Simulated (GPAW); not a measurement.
# SnS2 (Berndtite-2T) (P-3m1) in GPAW: a series of runs

The runs below take SnS2 (Berndtite-2T) through single point, relaxation of cell and atoms, with PBE, BLYP+D4.

Everything below comes from runs of GPAW 26.7.0. Logs are shortened: lines on timing, memory, paths and dates and some standing lists are left out, and cuts for length are marked. The log counts tension as positive stress, the text compression.

**1. The crystal as given**

The structure is trigonal, space group P-3m1 (No. 164). Conventional cell: a = 3.639 Å, b = 3.639 Å, c = 5.868 Å, α = 90.00°, β = 90.00°, γ = 120.00°. Sn (site symmetry -3m) has 6 S at 2.56 Å as nearest neighbours. S (site symmetry 3m) is surrounded by 3 Sn at 2.56 Å.

**2. Single point, PBE**

The input, run.py:

```python
from ase.dft.bandgap import bandgap
from ase.io import read, write
from ase.units import GPa
from gpaw import GPAW, PW

atoms = read('SnS2.xyz')

calc = GPAW(mode=PW(600),
            xc='PBE',
            kpts={'size': (11, 11, 6), 'gamma': True},
            occupations={'name': 'fermi-dirac', 'width': 0.05},
            nbands=24,
            convergence={'density': 1e-05, 'energy': 1e-05},
            maxiter=75,
            txt='gpaw.txt')
atoms.calc = calc
energy = atoms.get_potential_energy()
forces = atoms.get_forces()
stress = atoms.get_stress()
calc.write('gs.gpw')
write('result.traj', atoms)
print(f'Energy: {energy:.6f} eV')
print('Forces (eV/A):')
print(forces.round(4))
print('Stress (GPa):', (stress / GPa).round(3))
print('Fermi level:', round(calc.get_fermi_level(), 4), 'eV')
print(f'Gap: {bandgap(calc)[0]:.4f} eV, direct: {bandgap(calc, direct=True)[0]:.4f} eV')
```

The input, SnS2.xyz:

```xyz
3
Lattice="3.6390000000 0.0000000000 0.0000000000 -1.8195000000 3.1514664444 0.0000000000 0.0000000000 0.0000000000 5.8680000000" Properties=species:S:1:pos:R:3 pbc="T T T"
Sn     0.0000000000      0.0000000000      0.0000000000
S      1.8195000002      1.0504888147      4.4010000000
S     -0.0000000002      2.1009776297      1.4670000000
```

Potentials or basis: GPAW PAW data sets (gpaw-data 1.2.1), pw.

Launch:

```sh
> OMP_NUM_THREADS=1 python run.py
```

gpaw.txt:

```text
__  _  _
 | _ |_)|_||  |
 |__||  | ||/\| - 26.7.0

Input parameters:
  mode=PW(ecut=600.0),
  convergence={'density': 1e-05, 'energy': 1e-05},
  kpts=MonkhorstPack(size=(11, 11, 6), gamma=True),
  maxiter=75,
  nbands=24,
  occupations=Occupations(name='fermi-dirac', width=0.05),
  xc=XC(name='PBE')

Diagonalizing LCAO Hamiltonian
Converting LCAO to pw mode

            S

         S

       Sn

Atoms  # Å, Bohr magnetons
|   | symbol |         x |        y |        z |    initial magnetic moments |
|---|--------|-----------|----------|----------|-----------------------------|
| 0 |     Sn |  0.000000 | 0.000000 | 0.000000 | ( 0.0000,  0.0000,  0.0000) |
| 1 |      S |  1.819500 | 1.050489 | 4.401000 | ( 0.0000,  0.0000,  0.0000) |
| 2 |      S | -0.000000 | 2.100978 | 1.467000 | ( 0.0000,  0.0000,  0.0000) |

Unit cell  # Å
| periodic |         x |        y |        z |  lengths |     angles |
|----------|-----------|----------|----------|----------|------------|
|      yes |  3.639000 | 0.000000 | 0.000000 | 3.639000 |  90.000000 |
|      yes | -1.819500 | 3.151466 | 0.000000 | 3.639000 |  90.000000 |
|      yes |  0.000000 | 0.000000 | 5.868000 | 5.868000 | 120.000000 |

Number of symmetries: 12
Symmetry operations  # r_c * U_cc + t_c -> r_c
|    | kind |            matrix            |
|----|------|------------------------------|
|  0 |  σ   |  1, 1, 0,  0,-1, 0,  0, 0, 1 |
|  1 |  S6  |  1, 1, 0, -1, 0, 0,  0, 0,-1 |
|  2 |  E   |  1, 0, 0,  0, 1, 0,  0, 0, 1 |
|  3 |  C2  |  1, 0, 0, -1,-1, 0,  0, 0,-1 |
|  4 |  C2  |  0, 1, 0,  1, 0, 0,  0, 0,-1 |
|  5 |  C3  |  0, 1, 0, -1,-1, 0,  0, 0, 1 |
|  6 |  S6  |  0,-1, 0,  1, 1, 0,  0, 0,-1 |
|  7 |  σ   |  0,-1, 0, -1, 0, 0,  0, 0, 1 |
|  8 |  σ   | -1, 0, 0,  1, 1, 0,  0, 0, 1 |
|  9 |  i   | -1, 0, 0,  0,-1, 0,  0, 0,-1 |
| 10 |  C3  | -1,-1, 0,  1, 0, 0,  0, 0, 1 |
| 11 |  C2  | -1,-1, 0,  0, 1, 0,  0, 0,-1 |

BZ-sampling:
  Number of BZ points: 726
  Number of IBZ points: 84

  Monkhorst-Pack size: [11, 11, 6]
  Monkhorst-Pack shift: [0.0, 0.0, 0.08333333333333333]

K-points  # in reciprocal-cell coordinates
|     |                                coordinates |     weight |
|-----|--------------------------------------------|------------|
|   0 | (  0.00000000,   0.00000000,   0.00000000) | 0.00137741 |
|   1 | (  0.00000000,   0.00000000,   0.16666667) | 0.00275482 |
|   2 | (  0.00000000,   0.00000000,   0.33333333) | 0.00275482 |
|   3 | (  0.00000000,   0.00000000,   0.50000000) | 0.00137741 |
|   4 | (  0.09090909,   0.00000000,  -0.33333333) | 0.00826446 |
|   5 | (  0.09090909,   0.00000000,  -0.16666667) | 0.00826446 |
|   6 | (  0.09090909,   0.00000000,   0.00000000) | 0.00826446 |
|   7 | (  0.09090909,   0.00000000,   0.16666667) | 0.00826446 |
|   8 | (  0.09090909,   0.00000000,   0.33333333) | 0.00826446 |
|   9 | (  0.09090909,   0.00000000,   0.50000000) | 0.00826446 |
| ... |                                            |            |
|  83 | (  0.45454545,   0.45454545,   0.50000000) | 0.00826446 |

Plane wave coefficients: 2297
Cutoff: 600.0 eV

Spin-components: 1 (collinear spins)
Bands:           24
Projectors:      16
Spin-degeneracy: 2
Datatype:        complex128

Parallelization:
  kpt:    1
  domain: 1
  band:   1

Density:
  Valence electrons: 26.0
  Components: 1
  Grid points: [21 21 35]
  Charge: 0.0  # |e|

Potential:
  Grid points: [21 21 35]

species:
  Sn:
    name:    Tin
    Z:       50.0
    valence: 14
    core:    36
    charge:  0.0  # [|e|]
    compensation charges:
      type: gauss
      rc: 0.38  # [Å]
      lmax: 2
    cutoffs:
      filter: 2.23  # [Å]
      core: 2.35  # [Å]
    projectors
    | kind |    occ | energy [eV] | rcut [Å] |
    |------|--------|-------------|----------|
    |   5s |  2.000 |     -10.538 |    1.201 |
    |   5p |  2.000 |      -3.696 |    1.270 |
    |   4d | 10.000 |     -25.845 |    1.185 |
    |    s |        |      16.674 |    1.201 |
    |    p |        |      23.515 |    1.270 |
    |    d |        |       1.367 |    1.185 |

    Using partial waves for Sn as LCAO basis

  S:
    name:    Sulfur
    Z:       16.0
    valence: 6
    core:    10
    charge:  0.0  # [|e|]
    compensation charges:
      type: gauss
      rc: 0.24  # [Å]
      lmax: 2
    cutoffs:
      filter: 1.77  # [Å]
      core: 1.66  # [Å]
    projectors
    | kind |    occ | energy [eV] | rcut [Å] |
    |------|--------|-------------|----------|
    |   3s |  2.000 |     -17.254 |    0.974 |
    |   3p |  4.000 |      -7.008 |    0.979 |
    |    s |        |       9.957 |    0.974 |
    |    p |        |      20.203 |    0.979 |
    |    d |        |       0.000 |    0.900 |

    Using partial waves for S as LCAO basis

Reference energy: -189725.933102  # eV

eigensolver:
  PPCG
  Converge bands: occupied
  niter=2

density mixing:
  MSR1-Mixer
  Pratt-step length: 0.05
  Maximum mixing coefficient: 0.75
  Old densities: 10
  SVD Regularization: 0.005
  Good broyden scale: 1.0
  Trust region scale: 1.0
  Backstep threshold: 4.0
  History deletion threshold: 6.0
  Fourier metric: weight=20.0, sigma=0.015

occupation numbers:
  Fermi-Dirac:
    width: 0.0500  # eV

poisson solver:
  ecut: 4800.0  # eV

xc functional:
  name: PBE with 2 nearest neighbor stencil

convergence criteria:
- Maximum integral of absolute [dens]ity change: 1e-05 electrons / valence electron
- Maximum [total energy] change in last 3 cyles: 1e-05 eV / valence electron
- Maximum integral of absolute [eigenst]ate change: 4e-08 eV^2 / valence electron
maximum number of iterations: 75

SCF iterations
|iter     | |      energy | eigst |  dens |
|---------|-|-------------|-------|-------|
|iter:   1| |  -13.790622 | +0.14 |       |
|iter:   2| |  -13.699536 | -1.77 | -1.14 |
|iter:   3| |  -13.377714 | -1.62 | -1.18 |
|iter:   4| |  -13.345733 | -2.46 | -1.63 |
|iter:   5| |  -13.345560 | -3.93 | -2.03 |
|iter:   6| |  -13.345453 | -3.99 | -2.33 |
|iter:   7| |  -13.345462c| -5.68 | -3.36 |
|iter:   8| |  -13.345464c| -6.78 | -3.90 |
|iter:   9| |  -13.345464c| -7.85c| -4.52 |
|iter:  10| |  -13.345464c| -8.47c| -5.38c|

Converged in 10 steps
Energy contributions relative to reference atoms: (reference = -189725.933102)

Energy contributions:
  Kinetic:          24.183622
  Coulomb:         -21.861522
  Zero:              0.110596
  External:          0.000000
  Xc:              -15.778160
  Entropy:          -0.000000
  Spinorbit:         0.000000
  ----------------------------
  Free energy:     -13.345464
  Extrapolated:    -13.345464

dipole moment: (-6.043383, -10.467447, -19.490284)  # |e|*Ang

Fermi level: 5.518
Eigenvalues  # (at kpt = [0.000, 0.000, 0.000])
| band index |      eig [eV] | occ [0-2] |
|------------|---------------|-----------|
|          0 |       -16.175 |     2.000 |
|        ... |               |           |
|          5 |        -9.093 |     2.000 |
|          6 |        -7.010 |     2.000 |
|          7 |        -0.872 |     2.000 |
|          8 |         4.124 |     2.000 |
|          9 |         4.124 |     2.000 |
|         10 |         4.407 |     2.000 |
[... 8 lines left out ...]
|         19 |        14.252 |     0.000 |
|         20 |        15.475 |     0.000 |
|        ... |               |           |
|         23 |        16.431 |     0.000 |

Gap: 1.404 eV
Transition (v -> c):
  (s=0, k=10, n=12, [0.18, -0.09, 0.00]) -> (s=0, k=64, n=13, [0.45, 0.00, -0.33])
Direct/indirect transitions are different
Direct gap: 1.961 eV
Transition at: (s=0, k=65, n=12, [0.45, 0.00, -0.17])

Forces  # eV/Ang
|        x |        y |        z |
|----------|----------|----------|
| -0.00000 |  0.00000 |  0.00000 |  # Sn   0
| -0.00000 |  0.00000 | -0.21727 |  # S    1
|  0.00000 | -0.00000 |  0.21727 |  # S    2

Stress tensor  # eV/Ang^3
|         x |         y |         z |
|-----------|-----------|-----------|
| -0.025519 |  0.000000 |  0.000000 |
|  0.000000 | -0.025519 | -0.000000 |
|  0.000000 | -0.000000 | -0.023486 |

# Writing to gs.gpw (mode='')
```

Run time: 31 s. Hardware: 1 thread of AMD EPYC 9R45 (Zen 5), shared host; peak memory 0.25 GiB.

What came out:

| Quantity | Value |
| --- | --- |
| Free energy | -13.3455 eV |
| Pressure | 4.0 GPa |
| Largest force | 0.217 eV/Å |
| Band gap on the k mesh | 1.40 eV, indirect (least direct gap 1.96 eV) |

Forces in eV/Å, atoms in the order of the input:
```
Sn   0.000  0.000  0.000
S    0.000  0.000 -0.217
S    0.000  0.000  0.217
```

Caveat: spin-orbit coupling is left out, which moves the levels of the heavy elements; an odd mesh through Γ misses points on the zone boundary, where band edges often lie; this functional lacks dispersion, which binds the layers, so the pressure and a relaxed spacing across them are unreliable.

**3. Relaxation of cell and atoms, BLYP+D4**

The input, run.py:

```python
from ase.calculators.mixing import SumCalculator
from ase.filters import FrechetCellFilter
from ase.io import read, write
from ase.optimize import FIRE
from dftd4.ase import DFTD4
from gpaw import GPAW, PW, setup_paths

setup_paths.insert(0, '.')

atoms = read('SnS2.cif')

calc = GPAW(mode=PW(600),
            xc='BLYP',
            kpts={'size': (6, 6, 3), 'gamma': True},
            occupations={'name': 'fermi-dirac', 'width': 0.05},
            nbands=24,
            convergence={'density': 1e-05, 'energy': 1e-05},
            eigensolver='davidson',
            maxiter=150,
            txt='gpaw.txt')
atoms.calc = SumCalculator([calc, DFTD4(method='blyp')])
opt = FIRE(FrechetCellFilter(atoms), trajectory='relax.traj', logfile='-')
done = opt.run(fmax=0.01, steps=100)
calc.write('gs.gpw')
write('result.traj', atoms)
print('Converged:', done)
print('Cell:', atoms.cell.cellpar().round(4))
print('Volume:', round(atoms.get_volume(), 4))
print(atoms.get_scaled_positions().round(5))
```

The input, SnS2.cif:

```cif
data_SnS2
_cell_length_a 3.63900000
_cell_length_b 3.63900000
_cell_length_c 5.86800000
_cell_angle_alpha 90.00000000
_cell_angle_beta 90.00000000
_cell_angle_gamma 120.00000000
_space_group_name_H-M_alt 'P-3m1'
_space_group_name_Hall '-P 3 2"'
_space_group_IT_number 164
loop_
_space_group_symop_operation_xyz
'x,y,z'
'-x,-y,-z'
'-y,x-y,z'
'y,-x+y,-z'
'-x+y,-x,z'
'x-y,x,-z'
'y,x,-z'
'-y,-x,z'
'x-y,-y,-z'
'-x+y,y,z'
'-x,-x+y,-z'
'x,x-y,z'
loop_
_atom_site_label
_atom_site_type_symbol
_atom_site_symmetry_multiplicity
_atom_site_Wyckoff_symbol
_atom_site_fract_x
_atom_site_fract_y
_atom_site_fract_z
_atom_site_occupancy
Sn1 Sn 1 a 0.0000000000 0.0000000000 0.0000000000 1
S1 S 2 d 0.6666666667 0.3333333333 0.7500000000 1
```

Potentials or basis: PAW data sets generated in the run's folder for this functional, pw.

Launch:

```sh
> gpaw-setup -f BLYP S Sn
> OMP_NUM_THREADS=1 python run.py
```

Wall time 5.6 min (1 thread of AMD EPYC 9R45 (Zen 5), shared host); peak memory 0.52 GiB.

The run converged. Its results:

```
Free energy                            : -13.4310 eV
Relaxed volume                         : 22.47 Å³/atom
Relaxed cell                           : a = 3.717 Å, b = 3.717 Å, c = 5.633 Å, α = 90.00°, β = 90.00°, γ = 120.00°
Space group after relaxing (to 0.05 Å) : P-3m1 (No. 164)
Energy gained by relaxing              : 16.4 meV/atom
Ionic steps                            : 46
Pressure after relaxing                : 0.0 GPa
Band gap on the k mesh                 : 1.04 eV, indirect (least direct gap 1.16 eV)
Dispersion energy per atom             : -0.684 eV
```

Forces on the atoms (eV/Å):
```
Sn   0.000  0.000  0.000
S    0.000  0.000  0.003
S    0.000  0.000 -0.003
```

Stress tensor (GPa, compression positive):
```
-0.03  0.00  0.00
 0.00 -0.03  0.00
 0.00  0.00  0.04
```

Step by step:
| step | energy change (eV) | largest force (eV/Å) | pressure (GPa) | volume (Å³) |
| --- | --- | --- | --- | --- |
| 1 | 0.0000 | 0.4730 | 3.26 | 67.30 |
| 3 | -0.0242 | 0.2097 | 1.57 | 68.16 |
| 5 | -0.0342 | 0.1466 | -0.83 | 69.59 |
| 7 | -0.0352 | 0.1234 | -0.73 | 69.53 |
| 9 | -0.0371 | 0.0727 | -0.52 | 69.39 |
| 11 | -0.0390 | 0.0044 | -0.24 | 69.21 |
| 13 | -0.0405 | 0.0677 | 0.05 | 69.01 |
| 15 | -0.0417 | 0.1233 | 0.23 | 68.83 |
| 17 | -0.0438 | 0.1261 | 0.14 | 68.74 |
| 19 | -0.0466 | 0.0589 | -0.25 | 68.70 |
| 21 | -0.0489 | 0.0236 | -0.54 | 68.42 |
| 23 | -0.0493 | 0.0123 | -0.12 | 67.57 |
| 25 | -0.0486 | 0.0249 | 0.33 | 67.00 |
| 27 | -0.0489 | 0.0050 | 0.19 | 67.09 |
| 29 | -0.0490 | 0.0204 | 0.01 | 67.23 |
| 31 | -0.0490 | 0.0195 | 0.01 | 67.23 |
| 33 | -0.0490 | 0.0176 | 0.02 | 67.23 |
| 35 | -0.0490 | 0.0149 | 0.03 | 67.24 |
| 37 | -0.0490 | 0.0115 | 0.04 | 67.24 |
| 39 | -0.0491 | 0.0073 | 0.05 | 67.25 |
| 41 | -0.0491 | 0.0040 | 0.05 | 67.27 |
| 43 | -0.0492 | 0.0014 | 0.04 | 67.31 |
| 45 | -0.0492 | 0.0017 | 0.01 | 67.37 |
| 46 | -0.0492 | 0.0026 | -0.01 | 67.40 |

Final structure:
```yaml
crystal:
  lattice:
    - [3.71695, 0.00000, 0.00000]
    - [-1.85847, 3.21897, 0.00000]
    - [0.00000, 0.00000, 5.63336]
  atoms:
    - { symbol: Sn, position: [0.00000, 0.00000, 0.00000] }
    - { symbol: S, position: [0.66667, 0.33333, 0.73821] }
    - { symbol: S, position: [0.33333, 0.66667, 0.26179] }
```

Levels at points of the mesh, in eV from the valence-band top:
```tsv
k point	band 11	band 12	band 13	band 14	band 15	band 16
(0.00, 0.00, 0.00)	-0.81	-0.81	0.00	1.16	3.27	5.00
(0.50, 0.00, 0.00)	-2.85	-1.44	-0.53	1.43	4.14	5.51
(0.50, 0.50, 0.00)	-2.85	-1.44	-0.53	1.43	4.14	5.51
```

Caveat: the real-space grid changes only in steps as the cell moves; spin-orbit coupling is left out, which moves the levels of the heavy elements; an odd mesh through Γ misses points on the zone boundary, where band edges often lie.
